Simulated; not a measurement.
**MgCu2: properties at the relaxed cell**

The task here is to estimate one member of a computed series from the others.

Method: DFT PBEsol, scalar-relativistic, plane waves, PAW.

1 further run of the same task is left out (set aside as unsound or not needed).

### The starting structure

Symmetry: Fd-3m, No. 227, cubic system. The conventional cell has a = 6.935 Å, b = 6.935 Å, c = 6.935 Å, α = 90.00°, β = 90.00°, γ = 90.00°. Mg (site symmetry -43m) has 12 Cu at 2.88 Å and 4 Mg at 3.00 Å in its first shell of neighbours. Cu (site symmetry -3m) is surrounded by 6 Cu at 2.45 Å and 6 Mg at 2.88 Å.

Coordinates:

```cif
data_structure
_symmetry_space_group_name_H-M 'Fd-3m:1'
_symmetry_Int_Tables_number 227
_cell_length_a 6.9353
_cell_length_b 6.9353
_cell_length_c 6.9353
_cell_angle_alpha 90.000
_cell_angle_beta 90.000
_cell_angle_gamma 90.000
_cell_volume 333.58
loop_
_atom_site_label
_atom_site_type_symbol
_atom_site_symmetry_multiplicity
_atom_site_Wyckoff_symbol
_atom_site_fract_x
_atom_site_fract_y
_atom_site_fract_z
_atom_site_occupancy
Mg1 Mg 8 b 0.00000 0.00000 0.50000 1
Cu1 Cu 16 c 0.12500 0.12500 0.12500 1
```

This cell was relaxed beforehand with the same method: volume 13.90 Å³/atom, gap on the mesh none (metal).

Set-up of the first run:

input.yaml reads:

```yaml
crystal:
  lattice:
    - [0.0, 3.4676535325, 3.4676535325]
    - [3.4676535325, 0.0, 3.4676535325]
    - [3.4676535325, 3.4676535325, 0.0]
  atoms:
    - { symbol: Mg, position: [0.0, 0.0, 0.0] }
    - { symbol: Mg, position: [0.25, 0.25, 0.25] }
    - { symbol: Cu, position: [0.625, 0.625, 0.625] }
    - { symbol: Cu, position: [0.125, 0.625, 0.625] }
    - { symbol: Cu, position: [0.625, 0.625, 0.125] }
    - { symbol: Cu, position: [0.625, 0.125, 0.625] }
basis:
  ecutwfc: 420
kpoints:
  mp_grid: { grid: [10, 10, 10] }
  band_path:
    path:
      - [[0.0, 0.0, 0.0], [0.5, 0.0, 0.5], [0.625, 0.25, 0.625]]
      - [[0.375, 0.375, 0.75], [0.0, 0.0, 0.0], [0.5, 0.5, 0.5], [0.5, 0.25, 0.75], [0.5, 0.0, 0.5]]
    npoints: 14
hamiltonian:
  xc: pbesol
scf:
  occupations: { method: gaussian, width: 0.1 }
  n_extra_bands: 15
output:
  forces: true
  stress: true
  eigenvalues: true
  populations: true
  dos: { projected: true, de: 0.02, nscf_kmesh: { grid: [15, 15, 15] } }
  bader: true
  write_density: true
  write_potential: true
  elf: true
  volumetric_format: npy
```

Run with:

```console
> dft run input.yaml --threads 1 --pin off --max-ram 2560MiB --backend cpu --events-out ev --progress --plain --runs-dir out
```

Among the steps run: Static run: bands, density of states and charges; Point at V/V0 = 0.97; Volume × 1.03; The cell scaled to 0.94 of its volume; The cell scaled to 1.06 of its volume.

One of the session's tables, all rows but one given; the rest of the session is left out.

It belongs to the step «Fit of the equation of state». 

| volume (Å³/atom) | energy above the lowest point (meV/atom) | pressure (GPa) |
| --- | --- | --- |
| 13.065 | 18.5 | 7.52 |
| 13.482 | 4.4 | 3.45 |
| 13.899 | 0.0 | 0.01 |
| 14.316 | ? | ? |
| 14.733 | 14.7 | -5.35 |

Estimate the missing values for volume (Å³/atom) = 14.316.

Worked estimate for «energy above the lowest point (meV/atom)». A straight line through the neighbours (13.899, 0.0) and (14.733, 14.7) gives 0.0 + (14.7 − 0.0) × (14.316 − 13.899) / (14.733 − 13.899) = 7.4; a parabola fitted to 3 rows on both sides gives 3.4.

The run gave: energy above the lowest point (meV/atom): 3.9; pressure (GPa): -2.89. In «energy above the lowest point (meV/atom)» the line misses by +3.5 and the parabola by -0.5.

Wall time of the runs with 6 atoms in the input, where recorded: PBEsol single point (5 runs), 8.3 to 68 s each; PBEsol cell relaxation, 46 s. They ran on one thread of AMD EPYC 7R43 (Zen 3). The times give a sense of scale, and aren't a controlled comparison. The hosts were shared, and the program was a development build.
